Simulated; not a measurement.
Crystal: BaBrF.

```
CELL_PARAMETERS angstrom
4.50800 0.00000 0.00000
0.00000 4.50800 0.00000
0.00000 0.00000 7.44100
ATOMIC_POSITIONS crystal
Ba 0.00000 0.50000 0.80890
Ba 0.50000 0.00000 0.19110
Br 0.00000 0.50000 0.35030
Br 0.50000 0.00000 0.64970
F 0.50000 0.50000 0.00000
F 0.00000 0.00000 0.00000
```

* Program: an electronic-structure code
* Task: relaxation of cell and atoms
* Functional: PBE
* Potentials or basis: built-in PAW
* Cutoff: 420 eV (not typed: the program's choice for these potentials)
* k mesh: 6 × 6 × 4
* Occupations: fermi-dirac, width 0.05 eV
* Spin: no spin polarisation

At the start: volume 25.20 Å³/atom.

Problem. How do energy, volume and symmetry change on relaxing?

Solution. It ends after 8 steps and the volume is 26.11 Å³/atom (+3.6 %); space group P4/nmm (No. 129, to 0.05 Å).

The path:
| step | energy change (eV) | largest force (eV/Å) | volume (Å³) |
| --- | --- | --- | --- |
| 1 | 0.0000 | 0.0724 | 151.22 |
| 2 | -0.0059 | 0.1948 | 158.53 |
| 3 | -0.0178 | 0.0343 | 156.61 |
| 4 | -0.0189 | 0.0044 | 156.12 |
| 5 | -0.0188 | 0.0025 | 156.39 |
| 6 | -0.0253 | 0.0024 | 156.39 |
| 7 | -0.0251 | 0.0001 | 156.69 |
| 8 | -0.0254 | 0.0001 | 156.69 |

Final structure:
```
CELL_PARAMETERS angstrom
4.54164 0.00000 0.00000
0.00000 4.54164 0.00000
0.00000 0.00000 7.59646
ATOMIC_POSITIONS crystal
Ba 0.00000 0.50000 0.80941
Ba 0.50000 0.00000 0.19059
Br 0.00000 0.50000 0.35158
Br 0.50000 0.00000 0.64842
F 0.50000 0.50000 0.00000
F 0.00000 0.00000 0.00000
```

Caveat: the plane-wave basis is chosen anew once the cell has moved, so the energies of steps on either side of that aren't comparable.

Cost: the PBE cell relaxation behind this (6 atoms in its input) took 45 s on 2 threads of Arm Neoverse V1, with a peak memory of 0.47 GiB. Command: `dft run input.yaml --threads 2 --pin off --max-ram 5632MiB --backend cpu --events-out ev --progress --plain --runs-dir out`. The host was shared with other jobs. The program was a development build.
